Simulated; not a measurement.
# CsCuO2: reading a single point

```yaml
crystal:
  lattice:
    - [2.65235, 6.19389, 0.00000]
    - [2.65235, -6.19389, 0.00000]
    - [0.00000, 0.00000, -5.51810]
  atoms:
    - { symbol: Cu, position: [0.00000, 0.00000, 0.75000] }
    - { symbol: Cu, position: [0.00000, 0.00000, 0.25000] }
    - { symbol: O, position: [0.10300, 0.89700, 0.00000] }
    - { symbol: O, position: [0.89700, 0.10300, 0.50000] }
    - { symbol: O, position: [0.89700, 0.10300, 0.00000] }
    - { symbol: O, position: [0.10300, 0.89700, 0.50000] }
    - { symbol: Cs, position: [0.31900, 0.68100, 0.75000] }
    - { symbol: Cs, position: [0.68100, 0.31900, 0.25000] }
```

Level: r2SCAN, with U_eff = 4.1 eV on Cu d (all-electron-ortho-atomic projectors), collinear spin; 500 eV; 4×4×4 Γ-centred mesh; fermi-dirac occupations (width 0.0146 eV); the program, fixed geometry.

The state carries no moments; the state need not be the lowest.

Q: What is the character of the valence top and the conduction bottom?

A: Within 0.7 eV of the edges, the states project mainly on O p (85 %) below the gap and on O p (61 %) and Cu d (34 %) above it.

Q: Is there a gap, and of what kind?

A: The gap is 1.36 eV, indirect or between spins (the least direct gap found is 1.58 eV).

Q: Describe some of the short contacts.

A: Cu–O at 1.88 Å: least valence density 0.79 e/Å³ and ELF 0.30 there. Cs–O at 3.01 Å: least valence density 0.11 e/Å³ and ELF 0.04 there, a closed-shell (ionic or weak) contact. Cs–Cu at 3.47 Å: least valence density 0.06 e/Å³ and ELF 0.03 there. Both are smooth PAW fields, read partly inside the augmentation spheres.

Q: Give the Bader charges.

A: Bader charges in e: Cs +0.87, Cu +1.14, O -1.01. In the mean Cu gives up most and O takes most.

Q: Where is the largest force?

A: The largest is on O5 (and as large on other atoms): 1.15 eV/Å, components (0.00, 1.14, 0.08). It makes 43° with the line to a nearest neighbour, Cu1 at 1.88 Å, pointing towards it.

Q: What does the stress say?

A: The pressure is -3.7 GPa (compression positive), so with the atoms held at these fractions the cell would first shrink; the forces are large, so a full relaxation may end otherwise. The principal stresses -5.8, -5.2, -0.1 GPa differ, so its shape would change too.

Origin: a database entry at a rescaled volume. Caveats: the input typed no starting moments.

Time and hardware: the run behind this (8 atoms in its input) took 1.7 min (wall time) on one thread (processor not recorded). The program was a development build.
